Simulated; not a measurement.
ScRu under strain

Level of theory: DFT PBEsol, scalar-relativistic, plane waves, PAW. Run with 420 eV cutoff, 14×14×14 k-mesh, Gaussian smearing of 0.10 eV, no spin polarisation.

Starting point, cell and atoms relaxed:

```
Sc Ru
1.0
     3.16653    0.00000    0.00000
     0.00000    3.16653    0.00000
     0.00000    0.00000    3.16653
Sc Ru
1 1
Direct
  0.50000 0.50000 0.50000
  0.00000 0.00000 0.00000
```

Deformation: biaxial strain in the a-b plane, with the length and tilt of c and the atoms relaxed, all within the symmetry that the strain leaves. Energies are extrapolated to zero smearing.

```tsv
strain (%)	ΔE (meV/atom)	a (Å)	b (Å)	c (Å)
-6.0	106.0	2.977	2.977	3.379
-4.0	46.9	3.040	3.040	3.288
-2.0	11.5	3.103	3.103	3.222
+0.0	0.0	3.167	3.167	3.167
+2.0	11.0	3.230	3.230	3.120
+4.0	42.0	3.293	3.293	3.078
+6.0	90.5	3.357	3.357	3.040
```

Task: What stiffness (1/V) d²E/dε² at zero strain does a cubic fit over all points give?

Result: A cubic fit gives (1/V) d²E/dε² = 550 GPa at zero strain (twice the biaxial modulus).

Task: How does the free axis c answer a small strain?

Result: Between the innermost points its strain is -0.81 times the applied one.

Wall-clock times with 2 atoms in the input, where recorded: PBEsol single point, 3.5 s; PBEsol cell relaxation (6 runs), 30 to 36 s each. They ran on one thread (processor not recorded). Each time covers all that its run computed. The program was a development build.
